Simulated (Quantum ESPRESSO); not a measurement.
Crystal: Sc3InN.

```xyz
5
Lattice="4.4482 0.0000 0.0000 0.0000 4.4482 0.0000 0.0000 0.0000 4.4482" Properties=species:S:1:pos:R:3 pbc="T T T"
In    0.0000    0.0000    0.0000
Sc    2.2241    0.0000    2.2241
Sc    0.0000    2.2241    2.2241
Sc    2.2241    2.2241    0.0000
N     2.2241    2.2241    2.2241
```

```yaml
Program: Quantum ESPRESSO 7.5
Task: single point
Functional: PBE
Potentials_or_basis: SSSP 1.3 efficiency PBE
Cutoff: 816 eV
Density_cutoff: 6531 eV
k_mesh: 6 × 6 × 6
Occupations: fermi-dirac, width 0.05 eV
Spin: no spin polarisation
```

On this cell: pressure 1.7 GPa; largest force zero by symmetry; band gap on the k mesh none (metal or under the smearing width).

The same run follows on a disturbed copy (atoms moved at random, drawn with an rms of 0.05 Å):

```
In Sc N
1.0
     4.44820    0.00000    0.00000
     0.00000    4.44820    0.00000
     0.00000    0.00000    4.44820
In Sc N
1 3 1
Direct
  0.00783 0.99911 0.00153
  0.49653 0.99969 0.49883
  0.99776 0.49301 0.50084
  0.49981 0.50821 0.99095
  0.49560 0.50791 0.49327
```

Q: What does the disturbed cell give?

A: The energy (extrapolated to zero smearing) moves by +6.3 meV/atom; pressure 1.8 GPa; largest force 0.426 eV/Å; band gap on the k mesh none (metal or under the smearing width).

Forces on the atoms (eV/Å):
```
In  -0.262  0.082 -0.098
Sc   0.122  0.237 -0.122
Sc  -0.026  0.301 -0.196
Sc   0.002 -0.259  0.338
N    0.164 -0.361  0.078
```

Stress tensor (GPa, compression positive):
```
 1.74 -0.05  0.00
-0.05  1.81  0.00
 0.00  0.00  1.74
```

Timing: of two timed runs behind this (PBE single point; inputs of 5 atoms), the shorter needed 1.9 min of wall time and the longer 8.9 min, on one thread of Arm Neoverse V1. Launch command of the longer: `OMP_NUM_THREADS=1 pw.x -in pw.in > pw.out`. The hosts were shared with other jobs, which can slow a run.
